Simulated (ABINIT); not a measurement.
TaRu:

```
Ta Ru
1.0
     3.18700    0.00000    0.00000
     0.00000    3.18700    0.00000
     0.00000    0.00000    3.18700
Ta Ru
1 1
Direct
  0.50000 0.50000 0.50000
  0.00000 0.00000 0.00000
```

Base run:

| Item | Value |
| --- | --- |
| Program | ABINIT 10.8.3 (patched build) |
| Functional | LDA |
| Potentials or basis | JTH PAW PBE v2.0 |
| Cutoff | 626 eV |
| k mesh | 8 × 8 × 8 |
| Occupations | fermi-dirac, width 0.05 eV |
| Spin | no spin polarisation |

Its results: band gap on the k mesh none (metal or under the smearing width); pressure -15.5 GPa.

Task: The run is repeated on the same cell with these changes: functional from LDA to SCAN. What comes out?

Result: Band gap on the k mesh none (metal or under the smearing width); pressure -11.9 GPa.

Caveats: the PAW data sets were made with another functional, which shifts forces and pressure a little; spin-orbit coupling is left out, which moves the levels of the heavy elements.

Wall time of the runs with 2 atoms in the input: LDA band structure, 56 s; SCAN band structure, 3.6 min. They ran on one thread of Arm Neoverse V1. Launch command: `abinit run.abi > log 2>&1`. This isn't a like-for-like benchmark. The hosts were shared with other jobs, which can slow a run.
